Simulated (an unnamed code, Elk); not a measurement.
Files that Elk wrote for Zr, in atomic units. Theory: DFT, PBE, all-electron APW+lo, Dirac cores, scalar-relativistic bands (Elk 11.2.3 with local patches).

```
CELL_PARAMETERS angstrom
0.00000 2.25500 2.25500
2.25500 0.00000 2.25500
2.25500 2.25500 0.00000
ATOMIC_POSITIONS crystal
Zr 0.00000 0.00000 0.00000
```

The cell is COD entry 1534901, as deposited and not checked against the literature; nothing was relaxed.

Sampling and basis: a Γ-centred 11×11×11 k mesh, Fermi–Dirac smearing of 0.0544 eV, R·Kmax = 8 on the mean sphere radius, lmax = 10, no spin polarisation; the unnamed code's LAPW agrees with Elk's plain run of this crystal in finding no gap (where the two part, Elk's levels and gaps are left out).

EVALCORE.OUT

```
Species :    1 (Zr), atom :    1
 n =  1, l =  0, k =  1 :   -654.2194658    
 n =  2, l =  0, k =  1 :   -90.15132608    
 n =  2, l =  1, k =  1 :   -82.47537407    
 n =  2, l =  1, k =  2 :   -79.32006060    
 n =  3, l =  0, k =  1 :   -14.30742711    
 n =  3, l =  1, k =  1 :   -11.45013630    
 n =  3, l =  1, k =  2 :   -10.94780529    
 n =  3, l =  2, k =  2 :   -5.911874222    
 n =  3, l =  2, k =  3 :   -5.820108127
```

LINENGY.OUT

```
Species : 1 (Zr), atom : 1
 APW functions :
  l = 0, energy derivative = 0 :   0.1500000000    
  l = 1, energy derivative = 0 :   0.1500000000    
  l = 2, energy derivative = 0 :   0.1500000000    
  l = 3, energy derivative = 0 :   0.1500000000    
  l = 4, energy derivative = 0 :   0.1500000000    
  l = 5, energy derivative = 0 :   0.1500000000    
  l = 6, energy derivative = 0 :   0.1500000000    
  l = 7, energy derivative = 0 :   0.1500000000    
  l = 8, energy derivative = 0 :   0.1500000000    
  l = 9, energy derivative = 0 :   0.1500000000    
  l = 10, energy derivative = 0 :   0.1500000000    
 local-orbital functions :
  l.o. = 1, l = 0, energy derivative = 0 :   0.1500000000    
  l.o. = 1, l = 0, energy derivative = 1 :   0.1500000000    
  l.o. = 2, l = 1, energy derivative = 0 :   0.1500000000    
  l.o. = 2, l = 1, energy derivative = 1 :   0.1500000000    
  l.o. = 3, l = 2, energy derivative = 0 :   0.1500000000    
  l.o. = 3, l = 2, energy derivative = 1 :   0.1500000000    
  l.o. = 4, l = 0, energy derivative = 0 :   0.1500000000    
  l.o. = 4, l = 0, energy derivative = 0 :   -1.443685162    
  l.o. = 5, l = 1, energy derivative = 0 :   0.1500000000    
  l.o. = 5, l = 1, energy derivative = 0 :  -0.6291576361
```

(1) The reference level, the Fermi level, lies at 0.33789 Ha. How far below it, in eV, is the 2p3/2 level of the first atom?

Results:

(1) 2167.6 eV.

Wall time: unnamed code, 7.2 s, on one thread (processor not recorded). The unnamed code was a development build.
